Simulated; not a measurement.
# Ga$_{2}$O$_{3}$: Si on a Ga site

These are results of an electronic-structure code, DFT PBE, scalar-relativistic, plane waves, PAW, not measurements. Run with 420 eV cutoff, 2×2×2 k-mesh, shifted by half a step, Gaussian smearing of 0.01 eV, collinear spin.

Host crystal, relaxed:

```xyz
10
Lattice="6.2271 -1.5416 0.0062 6.2271 1.5416 0.0062 -1.3980 0.0000 5.7089" Properties=species:S:1:pos:R:3 pbc="T T T"
Ga    3.2943    0.0000    3.9196
Ga    7.7619    0.0000    1.8018
Ga   11.0473    0.0000    1.1832
Ga    0.0089    0.0000    4.5382
O     5.2375    0.0000    4.2498
O     5.8187    0.0000    1.4716
O     9.6819    0.0000    2.4975
O     1.3743    0.0000    3.2239
O     1.8837    0.0000    0.6255
O     9.1725    0.0000    5.0959
```

Supercell of 40 atoms, rows in host cell vectors: 1 0 1; -1 2 0; -2 2 1. Atoms relax at the host's cell from a start displaced at random by 0.06 Å near the defect, so other minima may exist. The cell is small, so energies carry finite-size errors of tenths of an eV. The host's Kohn–Sham gap is 2.01 eV. Atoms are taken from and returned to the elements' standard states.

Starting moments were lost in some runs.

Defect: Si on a Ga site set at (0.341, 0.341, 0.686) of the host cell. Before relaxation its nearest neighbours are 3 O at 1.97 Å, 1 O at 2.04 Å, 2 O at 2.11 Å.

```json
{"charge": "0", "E_f at the valence band top (eV)": "-0.38", "moment (μB)": "0.00", "largest move (Å)": "0.20", "atoms near the site": "2 O at 1.80 Å, 1 O at 1.82 Å, 1 O at 1.88 Å, 1 O at 1.91 Å, 1 O at 1.92 Å"}
```

Cost: 2 runs of about 36 core-minutes in all, on AMD EPYC (Zen 3) (shared hosts).